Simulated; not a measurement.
# LiCNO: the cell at several levels of theory

One table from this session's results is given with a row withheld; the runs are named, their logs left out.

The runs shown are made with an electronic-structure code. PAW datasets, plane waves, zero pressure. No spin polarisation and no zero-point or thermal motion.

### The system as given

Space group R3m (No. 160), trigonal; conventional cell a = 3.288 Å, c = 14.286 Å, 11.15 Å³ an atom. Near Li stand 3 N at 2.18 Å and 3 O at 2.28 Å; near C stand 1 N at 1.19 Å and 1 O at 1.23 Å; near N stand 1 C at 1.19 Å; near O stand 1 C at 1.23 Å.

Coordinates:

```
Li C N O
1.0
     1.64399    0.94916    4.76205
    -1.64399    0.94916    4.76205
     0.00000   -1.89831    4.76205
Li C N O
1 1 1 1
Direct
  0.00526 0.00526 0.00526
  0.49746 0.49746 0.49746
  0.41396 0.41396 0.41396
  0.58332 0.58332 0.58332
```

The first run:

input.yaml reads:

```yaml
crystal:
  lattice:
    - [1.6439881806, 0.9491570186, 4.7620539288]
    - [-1.6439881806, 0.9491570186, 4.7620539288]
    - [0.0, -1.8983140372, 4.7620539288]
  atoms:
    - { symbol: Li, position: [0.005259, 0.005259, 0.005259] }
    - { symbol: C, position: [0.497462, 0.497462, 0.497462] }
    - { symbol: "N", position: [0.41396, 0.41396, 0.41396] }
    - { symbol: O, position: [0.583319, 0.583319, 0.583319] }
kpoints:
  mp_grid: { grid: [8, 8, 8] }
hamiltonian:
  xc: pbe
scf:
  occupations: { method: fermi_dirac, width: 0.02 }
relax:
  f_tol: 0.005
  cell: {}
```

Command:

```bash
$ dft run input.yaml --threads 2 --pin off --max-ram 2211MiB --backend cpu --events-out ev --progress --plain --runs-dir out
```

Among the steps run: Relaxing with PBE; Relaxing with r2SCAN; Relaxation with PBEsol; Relaxing with LDA; HSE06: cell and atoms.

One of the session's tables, all rows but one given; the rest of the session is left out.

It belongs to the step «The cells side by side». 

| level | a (Å) | c (Å) | volume (Å³/atom) |
| --- | --- | --- | --- |
| PBE | 3.312 | 14.377 | 11.382 |
| r2SCAN | 3.235 | 14.248 | 10.763 |
| PBEsol | 3.237 | 14.249 | 10.775 |
| LDA | 3.130 | 14.056 | 9.937 |
| HSE06 | ? | ? | ? |

Estimate the missing values for HSE06.

The run gave: a (Å): 3.276; c (Å): 14.251; volume (Å³/atom): 11.039. In the column «a (Å)» it lies between PBEsol (3.237) and PBE (3.312).

LDA gives the smallest cell and PBE the largest; they differ by 14.5 % in volume, a mean of 4.6 % in length. The meshes differ: PBE 8×8×8, r2SCAN 8×8×8, PBEsol 8×8×8, LDA 8×8×8, HSE06 6×6×6.

Wall-clock times with 4 atoms in the input: PBEsol relaxation, 33 s; PBE relaxation, 36 s; LDA relaxation, 46 s; r2SCAN relaxation, 62 s; HSE06 relaxation, 10 min. They ran on 2 threads of Arm Neoverse N1. The times give a sense of scale, and aren't a controlled comparison. The hosts were shared with other jobs. The program was a development build.
